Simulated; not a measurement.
input.yaml

```yaml
crystal:
  lattice:
    - [7.345, 0.0, 0.0]
    - [0.0, 14.282, 0.0]
    - [-0.6156552059, 0.0, 4.9357516821]
  atoms:
    - { symbol: Se, position: [0.2061, 0.04877, 0.8049] }
    - { symbol: Se, position: [0.7939, 0.54877, 0.6951] }
    - { symbol: Se, position: [0.7939, 0.95123, 0.1951] }
    - { symbol: Se, position: [0.2061, 0.45123, 0.3049] }
    - { symbol: Se, position: [0.4044, 0.14148, 0.0596] }
    - { symbol: Se, position: [0.5956, 0.64148, 0.4404] }
    - { symbol: Se, position: [0.5956, 0.85852, 0.9404] }
    - { symbol: Se, position: [0.4044, 0.35852, 0.5596] }
    - { symbol: Br, position: [0.6659, 0.14355, 0.8256] }
    - { symbol: Br, position: [0.3341, 0.64355, 0.6744] }
    - { symbol: Br, position: [0.3341, 0.85645, 0.1744] }
    - { symbol: Br, position: [0.6659, 0.35645, 0.3256] }
    - { symbol: Br, position: [0.0516, 0.1504, 0.476] }
    - { symbol: Br, position: [0.9484, 0.6504, 0.024] }
    - { symbol: Br, position: [0.9484, 0.8496, 0.524] }
    - { symbol: Br, position: [0.0516, 0.3496, 0.976] }
basis:
  ecutwfc: 420
kpoints:
  mp_grid: { grid: [4, 2, 6] }
hamiltonian:
  xc: pbe
  dispersion: d3bj
scf:
  occupations: { method: gaussian, width: 0.02 }
output:
  forces: true
  stress: true
  eigenvalues: true
  populations: true
```

Command:
```bash
dft run input.yaml --threads 4 --pin off --max-ram 7168MiB --backend cpu --events-out ev --progress --plain --runs-dir out
```

All numbers below come from DFT PBE+D3(BJ), scalar-relativistic, plane waves, PAW.

Abridged output:

```
Pseudopotentials: kind: paw
Pseudopotential: Se, paw, valence charge 16, recommended cutoff 420 eV (normal)
Pseudopotential: Br, paw, valence charge 7, recommended cutoff 420 eV (normal)
Functional definition: PBE
Crystal: 16 atoms, lattice volume = 517.767 Å³
Basis set: ecut = 420 eV, 10147 PW (Γ), exchange–correlation on 100×192×72 points (8 copies of the dense FFT grid, shifted against one another)
Bands: 111, of which v1, the nominal top of the filled ones, is band 92 counted from 1 (91 counted from 0)
Symmetry: 4 space group operations
Space group: P21/c (ITA 14), of the structure as read, at distance tolerance 8.0e-5 Å
k-points: 28 of 48
Initial density: superposition of atomic densities (neutral atoms: chi_scale 0, normalization atom), corrected by the library's trained network
Initial wavefunctions: pseudopotential atomic-orbital guess
Functional: x = pbe(κ = 0.804, μ = 0.21951497), c = pbe(β = 0.06672455)
SCF iter   1: F=—  HF=-66022.908629 eV  |F-HF|=—  |Δ(HF+E_count)|=         —  Δρ=1.54e-3  dr2=1.20e-2  ethr=1.77e-3  ⟨swp⟩=7.5  Hψ=13025  notcnv=0  defer=22
SCF iter   2: F=—  HF=-66022.913580 eV  |F-HF|=—  |Δ(HF+E_count)|=   4.95e-3  Δρ=8.36e-4  dr2=2.73e-3  ethr=6.53e-6  ⟨swp⟩=2.0  Hψ=5218  notcnv=0  defer=296
SCF iter   3: F=—  HF=-66022.915292 eV  |F-HF|=—  |Δ(HF+E_count)|=   1.71e-3  Δρ=2.26e-4  dr2=3.14e-4  ethr=1.48e-6  ⟨swp⟩=2.0  Hψ=3913  notcnv=0  defer=296
SCF iter   4: F=—  HF=-66022.915486 eV  |F-HF|=—  |Δ(HF+E_count)|=   1.94e-4  Δρ=7.77e-5  dr2=4.06e-5  ethr=1.70e-7  ⟨swp⟩=2.4  Hψ=5161  notcnv=0  defer=296
SCF iter   5: F=—  HF=-66022.915539 eV  |F-HF|=—  |Δ(HF+E_count)|=   5.38e-5  Δρ=3.44e-5  dr2=1.04e-5  ethr=2.20e-8  ⟨swp⟩=2.0  Hψ=5232  notcnv=0  defer=296
SCF iter   6: F=—  HF=-66022.915545 eV  |F-HF|=—  |Δ(HF+E_count)|=   5.46e-6  Δρ=8.39e-6  dr2=4.84e-7  ethr=5.63e-9  ⟨swp⟩=2.0  Hψ=3932  notcnv=0  defer=296
SCF iter   7: F=-66022.915545 eV  HF=-66022.915546 eV  |F-HF|=3.39e-8  |Δ(HF+E_count)|=   6.80e-7  Δρ=3.11e-6  dr2=8.42e-8  ethr=5.43e-11  ⟨swp⟩=12.9  Hψ=15493  notcnv=0
SCF 1 converged in 7 iterations: F = -66022.915545 eV  dr2 = 8.42e-8
SCF converged after 7 iterations
Free energy (F): -66022.915545 eV
Harris-Foulkes:  -66022.915546 eV  (|F-HF|=3.39e-8)
Internal energy: -66022.915545 eV  (E = F + TS)
E sigma→0 (E₀):  -66022.915545 eV
Fermi energy:    4.328390 eV
--- Per-component energies (eV) ---
  E_band       = -3812.942993
  E_kinetic    = 1997.574440
  E_local      = -27454.197649  (includes V_loc(G=0)·N_el)
  E_nonlocal   = -4188.587994
  E_hartree    = 12892.812192
  E_xc         = -2935.836893
  E_vxc        = -1595.461307  (∫ρ·V_xc dr)
  E_paw        = -33272.960225  (= ΣΔE_a)
  E_vpaw       = 1642.085067  (= ΣTr[D̂ρ^β])
  E_aug_tail   = -0.004576  (compensation charges beyond the density's cutoff)
  E_ewald      = -13057.881905
  E_disp       = -3.832935  (pairwise vdW)
  E_smearing   =  0.000000  (= −TS)
--- Forces (eV/Å), atoms counted from 1 ---
  atom   1  Se     0.03008322    -0.46427455     0.29105808
  atom   2  Se    -0.03008322    -0.46427455    -0.29105808
  atom   3  Se    -0.03008322     0.46427455    -0.29105808
  atom   4  Se     0.03008322     0.46427455     0.29105808
  atom   5  Se    -0.28454376     0.06604901     0.38494485
  atom   6  Se     0.28454376     0.06604901    -0.38494485
  atom   7  Se     0.28454376    -0.06604901    -0.38494485
  atom   8  Se    -0.28454376    -0.06604901     0.38494485
  atom   9  Br     0.50964652     0.00006750    -0.19737479
  atom  10  Br    -0.50964652     0.00006750     0.19737479
  atom  11  Br    -0.50964652    -0.00006750     0.19737479
  atom  12  Br     0.50964652    -0.00006750    -0.19737479
  atom  13  Br    -0.25698122     0.27954898    -0.40727309
  atom  14  Br     0.25698122     0.27954898     0.40727309
  atom  15  Br     0.25698122    -0.27954898     0.40727309
  atom  16  Br    -0.25698122    -0.27954898    -0.40727309
--- Stress (GPa, compression-positive) ---
        1.664710       0.000000       0.268127
        0.000000       0.468143       0.000000
        0.268127       0.000000       1.194919
  P = ⅓ Tr σ = 1.1093 GPa (11.093 kbar)
--- Band table (eV; the first three rows and the last of 28) ---
  k-point 0: bands = ["-44.6637", "-44.6637", "-44.6637", "-44.6637", "-44.6150", "-44.6150", "-44.6150", "-44.6150", "-44.6046", "-44.6046", "-44.6046", "-44.6046", "-44.5734", "-44.5734", "-44.5734", "-44.5734", "-44.3919", "-44.3919", "-44.3919", "-44.3919", "-44.3861", "-44.3861", "-44.3860", "-44.3860", "-44.3012", "-44.3012", "-44.3012", "-44.3012", "-44.2980", "-44.2980", "-44.2980", "-44.2980", "-44.2737", "-44.2737", "-44.2737", "-44.2737", "-44.2313", "-44.2313", "-44.2313", "-44.2313", "-12.3962", "-12.2574", "-12.2154", "-12.0616", "-11.4225", "-11.4114", "-11.3116", "-11.2997", "-9.9512", "-9.8907", "-9.8001", "-9.7348", "-7.2973", "-7.2239", "-7.1775", "-7.1380", "-1.6790", "-1 ...
  k-point 1: bands = ["-44.6637", "-44.6637", "-44.6637", "-44.6637", "-44.6150", "-44.6150", "-44.6150", "-44.6150", "-44.6046", "-44.6046", "-44.6046", "-44.6046", "-44.5734", "-44.5734", "-44.5734", "-44.5734", "-44.3919", "-44.3919", "-44.3919", "-44.3919", "-44.3861", "-44.3861", "-44.3860", "-44.3860", "-44.3012", "-44.3012", "-44.3012", "-44.3012", "-44.2980", "-44.2980", "-44.2980", "-44.2980", "-44.2737", "-44.2737", "-44.2737", "-44.2737", "-44.2313", "-44.2313", "-44.2313", "-44.2313", "-12.3526", "-12.2277", "-12.1855", "-12.0502", "-11.4340", "-11.3954", "-11.3384", "-11.3024", "-9.9623", "-9.9140", "-9.8300", "-9.7752", "-7.2998", "-7.2137", "-7.1987", "-7.1340", "-1.6774", "-1 ...
  k-point 2: bands = ["-44.6637", "-44.6637", "-44.6637", "-44.6637", "-44.6150", "-44.6150", "-44.6150", "-44.6150", "-44.6046", "-44.6046", "-44.6046", "-44.6046", "-44.5734", "-44.5734", "-44.5734", "-44.5734", "-44.3919", "-44.3919", "-44.3919", "-44.3919", "-44.3861", "-44.3861", "-44.3860", "-44.3860", "-44.3012", "-44.3012", "-44.3012", "-44.3012", "-44.2980", "-44.2980", "-44.2980", "-44.2979", "-44.2737", "-44.2737", "-44.2737", "-44.2737", "-44.2313", "-44.2313", "-44.2313", "-44.2313", "-12.2442", "-12.1636", "-12.1210", "-12.0421", "-11.4414", "-11.3872", "-11.3768", "-11.3283", "-9.9800", "-9.9581", "-9.8940", "-9.8631", "-7.2936", "-7.2347", "-7.1908", "-7.1424", "-1.6804", "-1 ...
  k-point 27: bands = ["-44.6637", "-44.6637", "-44.6637", "-44.6637", "-44.6150", "-44.6150", "-44.6150", "-44.6150", "-44.6046", "-44.6046", "-44.6046", "-44.6046", "-44.5734", "-44.5734", "-44.5734", "-44.5734", "-44.3919", "-44.3919", "-44.3918", "-44.3918", "-44.3861", "-44.3861", "-44.3860", "-44.3860", "-44.3012", "-44.3012", "-44.3012", "-44.3012", "-44.2980", "-44.2980", "-44.2979", "-44.2979", "-44.2737", "-44.2737", "-44.2737", "-44.2737", "-44.2313", "-44.2313", "-44.2313", "-44.2313", "-12.1362", "-12.1362", "-11.9737", "-11.9737", "-11.5006", "-11.5006", "-11.4696", "-11.4696", "-9.9903", "-9.9903", "-9.8215", "-9.8215", "-7.2763", "-7.2763", "-7.1866", "-7.1866", "-1.6914", "- ...
--- Löwdin populations: 16 sites ---
  site symbol q [e]
     0     Se     15.7928
     1     Se     15.7928
     2     Se     15.7928
     3     Se     15.7928
     4     Se     15.8043
     5     Se     15.8043
     6     Se     15.8043
     7     Se     15.8043
     8     Br      7.1080
     9     Br      7.1080
    10     Br      7.1080
    11     Br      7.1080
    12     Br      7.1083
    13     Br      7.1083
    14     Br      7.1083
    15     Br      7.1083
  spilling = 0.004057 (of n_electrons = 184.000000)
```

The run converged.

Time: 36 s on 4 threads of Intel(R) Xeon(R) Platinum 8175M CPU @ 2.50GHz (Skylake/Cascade Lake), with other jobs on the host, peak memory 2.2 GiB.